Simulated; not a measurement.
## Equation of state of Hg

```cif
data_structure
_symmetry_space_group_name_H-M 'I4/mmm'
_symmetry_Int_Tables_number 139
_cell_length_a 4.1394
_cell_length_b 4.1394
_cell_length_c 3.6045
_cell_angle_alpha 90.000
_cell_angle_beta 90.000
_cell_angle_gamma 90.000
_cell_volume 61.76
loop_
_atom_site_label
_atom_site_type_symbol
_atom_site_symmetry_multiplicity
_atom_site_Wyckoff_symbol
_atom_site_fract_x
_atom_site_fract_y
_atom_site_fract_z
_atom_site_occupancy
Hg1 Hg 2 a 0.00000 0.00000 0.00000 1
```

The runs use the primitive cell with vectors (-2.070, 2.070, 1.802), (2.070, -2.070, 1.802), (2.070, 2.070, -1.802) Å, to which the k mesh refers.

Structure from Materials Project entry mp-569289 (possibly hypothetical), not relaxed further.

Spin–orbit coupling is left out, though it moves levels of the heavy atoms by tenths of an eV or more.

Levels of theory: DFT, r2SCAN, all-electron LAPW, scalar-relativistic; DFT, r2SCAN, PAW with the program's default frozen-core files, scalar-relativistic.

For LAPW: a Γ-centred 13×13×13 k mesh, Fermi–Dirac smearing of 0.08 eV, basis error target 0.5 meV/atom, no spin polarisation. PAW takes a cutoff of 500 eV at this cell (files made with PBE, cores remade for this functional). The runs share mesh, smearing and spin set-up. Plane-wave (PAW) pressures include the program's estimate of the Pulay term.

The cell above is scaled evenly, with fractional coordinates and shape held.

```csv
V/V(cell),V (Å³/atom),"P, LAPW (GPa)","P, PAW (GPa)"
0.9500,29.337,-1.09,-1.11
0.9750,30.109,-1.27,-1.29
1.0000,30.881,-1.43,-1.44
1.0250,31.653,-1.58,-1.59
1.0500,32.425,-1.67,-1.68
```

Cost: 10 timed runs behind this took 9.1 to 24 s of wall time each (median 17 s), on one thread of Arm Neoverse V2. Launch command: `dft run input.yaml --threads 1 --pin off --max-ram 2048MiB --backend cpu --events-out ev --progress --plain --runs-dir out`. The hosts were shared, and the program was a development build.
